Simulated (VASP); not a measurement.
# AlP: molecular dynamics with a thermostat

AlP, F-43m (no. 216), 8 atoms in the cell. PBE, molecular dynamics; PAW potentials P, Al (PBE set).

Ensemble: NVT; Target temperature (K): 600.

## Input

INCAR:
```
GGA      = PE             # functional
PREC     = Normal         # precision mode
ENCUT    = 260            # plane-wave cutoff, eV
EDIFF    = 1E-5           # SCF threshold, eV
NELMIN   = 4            
NELM     = 60             # most SCF steps
ALGO     = Normal         # electronic algorithm
LREAL    = Auto         
LASPH    = True           # aspherical terms in the spheres
ISMEAR   = 0              # smearing method
SIGMA    = 0.05           # smearing width, eV
ISYM     = 0            
LWAVE    = False          # write WAVECAR
LCHARG   = False          # write CHGCAR
IBRION   = 0              # ionic algorithm
NSW      = 80             # ionic steps
POTIM    = 2.0            # step
TEBEG    = 600          
TEEND    = 600          
ISIF     = 2              # what is computed and relaxed
MDALGO   = 1            
ANDERSEN_PROB= 0.05         
RANDOM_SEED= 647859 0 0   
KPAR     = 2             
```

KPOINTS:
```
k-points
0
Monkhorst-Pack
  2 2 2
```

POSCAR:
```
AlP
1.0
    5.4510000000      0.0000000000      0.0000000000
    0.0000000000      5.4510000000      0.0000000000
    0.0000000000      0.0000000000      5.4510000000
P Al
4 4
Direct
    0.2500000000      0.2500000000      0.2500000000
    0.2500000000      0.7500000000      0.7500000000
    0.7500000000      0.2500000000      0.7500000000
    0.7500000000      0.7500000000      0.2500000000
    0.0000000000      0.0000000000      0.0000000000
    0.0000000000      0.5000000000      0.5000000000
    0.5000000000      0.0000000000      0.5000000000
    0.5000000000      0.5000000000      0.0000000000
```

Commands:
```
cat potpaw_PBE.64/P/POTCAR potpaw_PBE.64/Al/POTCAR > POTCAR
mpirun -np 2 vasp_std > vasp.out
```

## Result

- Mean temperature (K): 439
- Rise of the mean potential energy above the start (meV/atom): 49.9
- Electronic steps per ionic step after the first: 4.5

Course of the run:

| Time (fs) | Temperature (K) | Potential energy less the first (meV/atom) |
|---|---|---|
| 2 | 600 | 0.0 |
| 14 | 373 | 29.8 |
| 26 | 219 | 46.1 |
| 38 | 295 | 48.4 |
| 50 | 226 | 61.9 |
| 62 | 438 | 61.0 |
| 74 | 655 | 47.2 |
| 88 | 246 | 73.9 |
| 100 | 442 | 52.6 |
| 112 | 666 | 24.6 |
| 124 | 394 | 46.7 |
| 136 | 638 | 45.4 |
| 148 | 617 | 78.6 |
| 160 | 384 | 72.1 |

REPORT:
```
MDALGO =   1
         ANDERSEN_PROB =  0.05000000
               SCALING =       0
                 CNEXP =     9.000   14.000
           RANDOM_SEED =            647859                0                0

   original number of atomic DOF:         21
   number of independent constraints:      0
   number of active DOF:                  21

========================================
         MD step No.       1
========================================

  Atomic velocities initialized by STEP_tb

  >Energies
                    E_tot             E_pot             E_kin               EPS                ES
   e_b>   -0.40520825E+02   -0.41063720E+02    0.54289507E+00    0.00000000E+00    0.00000000E+00

  >Temperature
               T_sim     T_inst
   tmprt>    600.000    600.000

  >Thermostat, num. of collisions:                0

           RANDOM_SEED =            647859              102                0

[... steps left out ...]

========================================
         MD step No.      80
========================================

  >Energies
                    E_tot             E_pot             E_kin               EPS                ES
   e_b>   -0.40139348E+02   -0.40486807E+02    0.34745915E+00    0.00000000E+00    0.00000000E+00

  >Temperature
               T_sim     T_inst
   tmprt>    600.000    384.007

  >Thermostat, num. of collisions:                1

           RANDOM_SEED =            647859             5000                0
```

OSZICAR:
```
N       E                     dE             d eps       ncg     rms          rms(c)
DAV:   1     0.629515713049E+02    0.62952E+02   -0.80686E+03   168   0.699E+02
DAV:   2    -0.367084032314E+02   -0.99660E+02   -0.92804E+02   233   0.141E+02
DAV:   3    -0.424758069998E+02   -0.57674E+01   -0.57253E+01   216   0.356E+01
DAV:   4    -0.425656945542E+02   -0.89888E-01   -0.89865E-01   191   0.538E+00
DAV:   5    -0.425676306910E+02   -0.19361E-02   -0.19360E-02   203   0.733E-01    0.981E+00
DAV:   6    -0.412500779434E+02    0.13176E+01   -0.26487E+00   178   0.627E+00    0.654E+00
DAV:   7    -0.410604045489E+02    0.18967E+00   -0.10456E+00   208   0.408E+00    0.278E+00
DAV:   8    -0.410625707429E+02   -0.21662E-02   -0.74398E-02   203   0.130E+00    0.348E-01
DAV:   9    -0.410630656660E+02   -0.49492E-03   -0.26961E-03   208   0.285E-01    0.154E-01
DAV:  10    -0.410637188602E+02   -0.65319E-03   -0.97275E-04   208   0.177E-01    0.365E-02
DAV:  11    -0.410637200751E+02   -0.12149E-05   -0.51225E-05   208   0.329E-02
      1 T=   600. E= -.40520825E+02 F= -.41063720E+02 E0= -.41063720E+02  EK= 0.54290E+00 SP= 0.00E+00 SK= 0.00E+00
[... left out ...]
     79 T=   447. E= -.40072888E+02 F= -.40477395E+02 E0= -.40477395E+02  EK= 0.40451E+00 SP= 0.00E+00 SK= 0.00E+00
[... last step whole ...]
       N       E                     dE             d eps       ncg     rms          rms(c)
DAV:   1    -0.404860293720E+02   -0.86397E-02   -0.30211E-02   168   0.149E+00    0.160E-01
DAV:   2    -0.404868365089E+02   -0.80714E-03   -0.95942E-03   208   0.497E-01    0.736E-02
DAV:   3    -0.404868173309E+02    0.19178E-04   -0.17945E-04   203   0.885E-02    0.492E-02
DAV:   4    -0.404868049585E+02    0.12372E-04   -0.67541E-05   208   0.415E-02    0.264E-02
DAV:   5    -0.404868068660E+02   -0.19076E-05   -0.16907E-05   176   0.218E-02
     80 T=   384. E= -.40139348E+02 F= -.40486807E+02 E0= -.40486807E+02  EK= 0.34746E+00 SP= 0.00E+00 SK= 0.00E+00
```

Limits: 160 fs of 8 atoms are too short for converged averages; the cell is only 5.5 Å across, so each atom moves in step with near copies of itself.

VASP 6.6.1 took 101 s on 2 cores (Intel Xeon 6975P-C (Granite Rapids)), a shared host.
